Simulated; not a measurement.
Write the native input for the program that does the following.

```yaml
Task: relaxation of cell and atoms
Functional: PBEsol
Potentials_or_basis: built-in PAW
Cutoff: "420 eV (not typed: the program's choice for these potentials)"
k_mesh: 8 × 8 × 8
Occupations: fermi-dirac, width 0.05 eV
Spin: no spin polarisation
```

Crystal: LaS.

```
La S
1.0
     0.00000    2.92700    2.92700
     2.92700    0.00000    2.92700
     2.92700    2.92700    0.00000
La S
1 1
Direct
  0.00000 0.00000 0.00000
  0.50000 0.50000 0.50000
```

The input as run:

input.yaml

```yaml
crystal:
  lattice:
    - [0.0, 2.927, 2.927]
    - [2.927, 0.0, 2.927]
    - [2.927, 2.927, 0.0]
  atoms:
    - { symbol: La, position: [0.0, 0.0, 0.0] }
    - { symbol: S, position: [0.5, 0.5, 0.5] }
hamiltonian:
  xc: pbesol
  pseudopotentials: { kind: paw }
kpoints:
  mp_grid: { grid: [8, 8, 8] }
scf:
  occupations: { method: fermi_dirac, width: 0.05 }
output:
  forces: true
  stress: true
  write_density: true
  write_potential: true
  elf: true
  volumetric_format: npy
relax:
  f_tol: 0.01
  max_steps: 40
  cell: { stress_tol: 0.05 }
```

Potentials or basis: built-in PAW.

Run with:

```console
$ dft run input.yaml --threads 2 --pin off --max-ram 5632MiB --backend cpu --events-out ev --progress --plain --runs-dir out
```

Results of the run:

| Quantity | Value |
| --- | --- |
| Relaxed volume | 24.47 Å³/atom |
| Relaxed cell | a = 4.106 Å, b = 4.106 Å, c = 4.106 Å, α = 60.00°, β = 60.00°, γ = 60.00° |
| Space group after relaxing (to 0.05 Å) | Fm-3m (No. 225) |
| Energy gained by relaxing | 4.0 meV/atom |
| Ionic steps | 4 |
| Pressure after relaxing | 0.0 GPa |
| Band gap on the k mesh | none (metal or under the smearing width) |

Caveat: the plane-wave basis is chosen anew once the cell has moved, so the energies of steps on either side of that aren't comparable; the PAW data sets come from PBE, with cores solved anew for the run's functional, which leaves a small shift of forces and pressure.

It took 3.8 s on 2 threads of Arm Neoverse V1 (shared host), peak memory 0.34 GiB.
